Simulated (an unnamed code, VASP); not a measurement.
## SnS in VASP and in the unnamed code

```
Sn S
1.0
     0.00000    3.01600    2.66800
     3.01600    0.00000    2.66800
     3.01600    3.01600    0.00000
Sn S
1 1
Direct
  0.50000 0.50000 0.50000
  0.00000 0.00000 0.00000
```

Change from the starting cell: strain +0.040 along x and y, -0.080 along z, atoms carried along.

Alike in both runs: task single point; functional LDA; k mesh 8 × 8 × 8; occupations gaussian, width 0.05 eV; no spin polarisation.

|  | VASP | unnamed code |
| --- | --- | --- |
| version | VASP 6.6.1 | unnamed code |
| potentials or method | VASP PAW LDA potentials, release 64 (Sn_d, S) | scalar-relativistic, plane waves, PAW |
| plane-wave cutoff (eV) | 520 | 420 |
| valence electrons in the cell | 20 | 20 |

```tsv
	VASP	unnamed code	unnamed code less VASP
gap on the k mesh at the Fermi level (eV)	0.25	0.26	+0.010
least direct gap on the mesh (eV)	0.25	0.26	+0.010
pressure (GPa)	-0.7	-0.8	-0.05
largest component of the traceless stress (GPa)	12.09	12.04	-0.052
```

Caveats: spin-orbit coupling is left out, which moves the levels of the heavy elements. A k mesh can miss the band edges.
